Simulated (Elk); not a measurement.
Input of an Elk 11.2.3 (patched build) run:

The input elk.in:

```
tasks
  0
  21

xctype
  100 208 12

rgkmax
  8.0

gmaxvr
  14.0

lmaxapw
  9

lmaxo
  8

nrmtscf
  1.5

nempty
  8

epsengy
  1e-05

maxscl
  80

stype
  3

swidth
  0.001837466

metagga
  .true.

plot1d
  10 80
  0.0 0.0 0.0
  0.5 0.0 0.5
  0.5 0.25 0.75
  0.375 0.375 0.75
  0.0 0.0 0.0
  0.5 0.5 0.5
  0.625 0.25 0.625
  0.5 0.25 0.75
  0.5 0.5 0.5
  0.375 0.375 0.75

sppath
  './'

avec
  0.00000000000 5.60445525411 5.60445525411
  5.60445525411 0.00000000000 5.60445525411
  5.60445525411 5.60445525411 0.00000000000

atoms
  2
  'Pb.in'
  1
  0.0000000000 0.0000000000 0.0000000000   0.000 0.000 0.000
  'S.in'
  1
  0.5000000000 0.5000000000 0.5000000000   0.000 0.000 0.000

ngridk
  8 8 8
```

The input Pb.in:

```
 'Pb'                                       : spsymb
 'lead'                                     : spname
  -82.0000                                  : spzn
   377702.4943                              : spmass
  0.220863E-06    2.8000    53.2955    700    : rminsp, rmt, rmaxsp, nrmt
  24                                        : nstsp
   1   0   1   2.00000  T                   : nsp, lsp, ksp, occsp, spcore
   2   0   1   2.00000  T
   2   1   1   2.00000  T
   2   1   2   4.00000  T
   3   0   1   2.00000  T
   3   1   1   2.00000  T
   3   1   2   4.00000  T
   3   2   2   4.00000  T
   3   2   3   6.00000  T
   4   0   1   2.00000  T
   4   1   1   2.00000  T
   4   1   2   4.00000  T
   4   2   2   4.00000  T
   4   2   3   6.00000  T
   4   3   3   6.00000  T
   4   3   4   8.00000  T
   5   0   1   2.00000  T
   5   1   1   2.00000  T
   5   1   2   4.00000  T
   5   2   2   4.00000  F
   5   2   3   6.00000  F
   6   0   1   2.00000  F
   6   1   1   1.00000  F
   6   1   2   1.00000  F
   1                                        : apword
    0.1500   0  F                           : apwe0, apwdm, apwve
   0                                        : nlx
   5                                        : nlorb
   0   2                                    : lorbl, lorbord
    0.1500   0  F                           : lorbe0, lorbdm, lorbve
    0.1500   1  F
   1   2                                    : lorbl, lorbord
    0.1500   0  F                           : lorbe0, lorbdm, lorbve
    0.1500   1  F
   2   2                                    : lorbl, lorbord
    0.1500   0  F                           : lorbe0, lorbdm, lorbve
    0.1500   1  F
   2   2                                    : lorbl, lorbord
    0.1500   0  F                           : lorbe0, lorbdm, lorbve
   -0.7322   0  T
   0   2                                    : lorbl, lorbord
    0.1500   0  F                           : lorbe0, lorbdm, lorbve
   -0.4439   0  T
```

The input S.in:

```
 'S'                                        : spsymb
 'sulphur'                                  : spname
  -16.0000                                  : spzn
   58450.91931                              : spmass
  0.500000E-06    2.2000    35.5775    400    : rminsp, rmt, rmaxsp, nrmt
   7                                        : nstsp
   1   0   1   2.00000  T                   : nsp, lsp, ksp, occsp, spcore
   2   0   1   2.00000  T
   2   1   1   2.00000  T
   2   1   2   4.00000  T
   3   0   1   2.00000  F
   3   1   1   2.00000  F
   3   1   2   2.00000  F
   1                                        : apword
    0.1500   0  F                           : apwe0, apwdm, apwve
   0                                        : nlx
  4    : nlorb
   0   2                                    : lorbl, lorbord
    0.1500   0  F                           : lorbe0, lorbdm, lorbve
    0.1500   1  F
   1   2                                    : lorbl, lorbord
    0.1500   0  F                           : lorbe0, lorbdm, lorbve
    0.1500   1  F
   0   2                                    : lorbl, lorbord
    0.1500   0  F                           : lorbe0, lorbdm, lorbve
   -0.6346   0  T
   2   2
    0.3000   0  F
    0.3000   1  F
```

Potentials or basis: APW+lo.

Run with:

```bash
$ OMP_NUM_THREADS=4 elk
```

**Question.** Estimate the band gap along the path.

**Answer.** 1.00 eV, direct.

**Question.** Predict the band gap on the k mesh.

**Answer.** 1.00 eV, direct.

Levels at the corners of the path, in eV from the valence-band top:
```csv
point,band 8,band 9,band 10,band 11,band 12,band 13
Γ,-2.39,-2.39,-2.39,5.72,5.72,5.72
X,-5.12,-3.54,-3.54,4.34,6.08,6.16
W,-4.41,-4.41,-1.20,2.65,5.09,5.09
K,-4.73,-3.06,-2.45,3.75,4.44,5.50
Γ,-2.39,-2.39,-2.39,5.72,5.72,5.72
L,-2.04,-2.04,0.00,1.00,2.33,2.33
U,-4.73,-3.06,-2.45,3.75,4.44,5.50
W,-4.41,-4.41,-1.20,2.65,5.09,5.09
L,-2.04,-2.04,0.00,1.00,2.33,2.33
K,-4.73,-3.06,-2.45,3.75,4.44,5.50
```

Caveat: this is a model potential without an energy functional, so only levels have meaning; spin-orbit coupling is left out, which as a rule narrows the gap of such compounds by several tenths of an eV; some core charge leaks from the spheres.

The TB-mBJ band structure behind this (2 atoms in its input) took 2.3 min on 4 threads of Arm Neoverse V2. The host was shared with other jobs.
